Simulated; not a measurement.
**Bands of SrAgAs**

```xyz
6
Lattice="4.5290 0.0000 0.0000 -2.2645 3.9222 0.0000 0.0000 0.0000 8.2910" Properties=species:S:1:pos:R:3 pbc="T T T"
Sr    0.0000    0.0000    0.0000
Sr    0.0000    0.0000    4.1455
Ag    0.0000    2.6148    6.2183
Ag    2.2645    1.3074    2.0728
As    0.0000    2.6148    2.0728
As    2.2645    1.3074    6.2183
```

Atom numbers follow the list: Sr1, Sr2, Ag3, Ag4, As5, As6.

The cell is COD entry 7209311, as deposited and not checked against the literature; nothing was relaxed.

Computed with DFT, PBE, all-electron LAPW, scalar-relativistic.

Settings: a Γ-centred 8×8×4 k mesh, Fermi–Dirac smearing of 0.03 eV, basis error target 1 meV/atom, no spin polarisation.

Points in fractions of the reciprocal vectors of this cell: Γ (0, 0, 0), M (0.5, 0, 0), K (0.333, 0.333, 0), A (0, 0, 0.5), L (0.5, 0, 0.5), H (0.333, 0.333, 0.5). The path joins them by straight lines in the order Γ–M–K–Γ–A–L–H–A–L; legs that retrace an earlier one aren't tabulated. Energies are in eV from the Fermi level.

Task: List the levels at K between -8 and 5 eV.

Result: -5.57 (×2), -5.40 (×2), -5.39, -5.33, -5.28, -5.11, -4.75 (×2), -4.23 (×2), -4.01, -2.86, -1.72 (×2), 1.60 (×2), 2.44 (×2), 3.03, 3.60, 4.13 (×2).

Task: List the levels at H between -8 and 5 eV.

Result: -5.61 (×2), -5.38 (×2), -5.36 (×2), -5.21 (×2), -4.75 (×2), -4.27 (×2), -3.46 (×2), -1.43 (×2), 0.80 (×2), 3.32 (×2), 3.67 (×2), 3.97 (×2).

Task: List the levels at M between -8 and 5 eV.

Result: -5.76, -5.52, -5.49, -5.44, -5.43, -5.32, -5.18, -5.15, -5.15, -4.94, -4.47, -4.01, -2.47, -1.94, -1.86, -1.79, 0.26, 0.63, 2.21, 3.38, 3.52, 4.06, 4.16, 4.29, 4.88.

Task: What is the band gap?

Result: None at this level of theory (metallic, semimetallic, or a small gap that the functional closes).

Cost: the run behind this (6 atoms in its input) took 3.7 min on 2 threads of Arm Neoverse V1. The command was `dft run input.yaml --threads 2 --pin off --max-ram 6144MiB --backend cpu --events-out ev --progress --plain --runs-dir out`. The host was shared, and the program was a development build.
